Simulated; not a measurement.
The calculation used an electronic-structure code, DFT PBE, scalar-relativistic, plane waves, PAW. All cells share a 420 eV cutoff and Γ-centred k meshes spaced at most about 0.3 Å⁻¹ (about 0.25 or finer for metals, 2π included). No spin polarisation in the final relaxations.

These are static total energies at zero pressure.

Compare these two cells of Cd₂SeS, each relaxed at this level.

A.

Space group P4/mmm (No. 123). a = 5.180 Å, b = 5.180 Å, c = 3.527 Å, α = 90.00°, β = 90.00°, γ = 90.00°
```csv
atom,site,symmetry,x,y,z
Cd,2f,mmm.,0.5000,0.0000,0.0000
Se,1a,4/mmm,0.0000,0.0000,0.0000
S,1d,4/mmm,0.5000,0.5000,0.5000
```

B.

Space group R3m:H (No. 160). a = 4.329 Å, b = 4.329 Å, c = 24.918 Å, α = 90.00°, β = 90.00°, γ = 120.00°
```csv
atom,site,symmetry,x,y,z
Cd,3a,3m,0.0000,0.0000,0.1066
Cd,3a,3m,0.3333,0.6667,0.0054
Se,3a,3m,0.3333,0.6667,0.1318
S,3a,3m,0.3333,0.6667,0.3215
```

Task: Which would you expect to be lower, and how large is the difference?

Result: B is lower, by 0.30 eV/atom. A has space group P4/mmm (No. 123), 23.7 Å³/atom and no gap on its mesh; B has space group R3m (No. 160), 33.7 Å³/atom and a gap of 1.25 eV. Counting S or Se atoms around Cd (for each partner element, those within 1.25 times its shortest distance or 1.15 times the sum of covalent radii, where it is the nearest in units of that sum or under 1.3; a plus sign parts groups by distance over the sum of covalent radii; a slash parts the counts of unlike sites), A has Cd 2+4 and B has Cd 3/3+1. Both come from invented guesses. A third cell relaxed alike, in P3m1 (a Materials Project cell), lies 215 meV/atom below the lower of the two.

No dispersion correction is applied, so the spacing and binding between layers, chains or molecules are poorly described (R3m), and this can change margins and order among such cells. Kohn–Sham gaps at this level usually fall short of measured ones. Cells relaxed within their symmetry can be saddle points.

Run times: 3 of the runs behind this (PBE cell relaxation; inputs of 4 atoms) took 16 s to 1.7 min of wall time each, on one thread of Intel Xeon 6975P-C (Granite Rapids). Launch command: `dft run input.yaml --threads 1 --pin off --max-ram 2560MiB --backend cpu --events-out ev --progress --plain --runs-dir out`. The hosts were shared, so the times are rough. The program was a development build.
